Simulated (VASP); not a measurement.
CsBe2BO3F2:

```
CELL_PARAMETERS angstrom
2.22875 1.28677 7.10333
-2.22875 1.28677 7.10333
0.00000 -2.57354 7.10333
ATOMIC_POSITIONS crystal
Cs 0.00000 0.00000 0.00000
F 0.73568 0.73568 0.73568
F 0.26432 0.26432 0.26432
O 0.50000 0.80710 0.19290
O 0.80710 0.19290 0.50000
O 0.19290 0.50000 0.80710
B 0.50000 0.50000 0.50000
Be 0.80727 0.80727 0.80727
Be 0.19273 0.19273 0.19273
```

| Item | Value |
| --- | --- |
| Program | VASP 6.6.1 |
| Task | single point |
| Functional | PBE |
| Potentials or basis | VASP PAW PBE potentials, release 64 (Cs_sv, F, O, B, Be) |
| Cutoff | 520 eV |
| k mesh | 7 × 7 × 7 |
| Occupations | fermi-dirac, width 0.05 eV |
| Spin | no spin polarisation |

On this cell: pressure 3.3 GPa; largest force 0.453 eV/Å; band gap on the k mesh 6.12 eV, indirect (least direct gap 6.13 eV).

The same run follows on a disturbed copy (atoms moved at random, drawn with an rms of 0.05 Å):

```xyz
9
Lattice="2.2287 1.2868 7.1033 -2.2287 1.2868 7.1033 0.0000 -2.5735 7.1033" Properties=species:S:1:pos:R:3 pbc="T T T"
Cs   -0.0033   -0.0234   -0.0075
F    -0.0019    0.0247   15.6897
F     0.0056    0.0376    5.6610
O    -0.6804    1.2232   10.6608
O     1.4039   -0.0051   10.6527
O    -0.6874   -1.1720   10.6716
B    -0.0393   -0.0190   10.6638
Be    0.0199   -0.0230   17.2039
Be   -0.0554    0.0065    4.1010
```

Question: What does the disturbed cell give?

Answer: The energy moves by +17.7 meV/atom; pressure 2.7 GPa; largest force 3.263 eV/Å; band gap on the k mesh 6.02 eV, indirect (least direct gap 6.03 eV).

Forces in eV/Å, atoms in the order of the input:
```
Cs   0.002  0.087  0.024
F    0.131 -0.135 -0.561
F   -0.120 -0.076 -0.126
O   -0.172 -1.179  0.184
O   -1.717  0.082  0.124
O   -0.859 -1.368 -0.063
B    2.359  2.254 -0.061
Be  -0.413  0.483  0.210
Be   0.789 -0.147  0.271
```

Stress tensor (GPa, compression positive):
```
 1.04  1.71  0.17
 1.71  4.46 -0.21
 0.17 -0.21  2.66
```

Caveats: spin-orbit coupling is left out, which moves the levels of the heavy elements; an odd mesh through Γ misses points on the zone boundary, where band edges often lie.

Of two timed runs behind this (PBE single point; inputs of 9 atoms), the shorter needed 5.3 min of wall time and the longer 21 min, on one MPI rank of AMD EPYC 9R45 (Zen 5). Launch command: `mpirun -np 1 vasp_std > vasp.out`. The hosts were shared, so the times are rough.
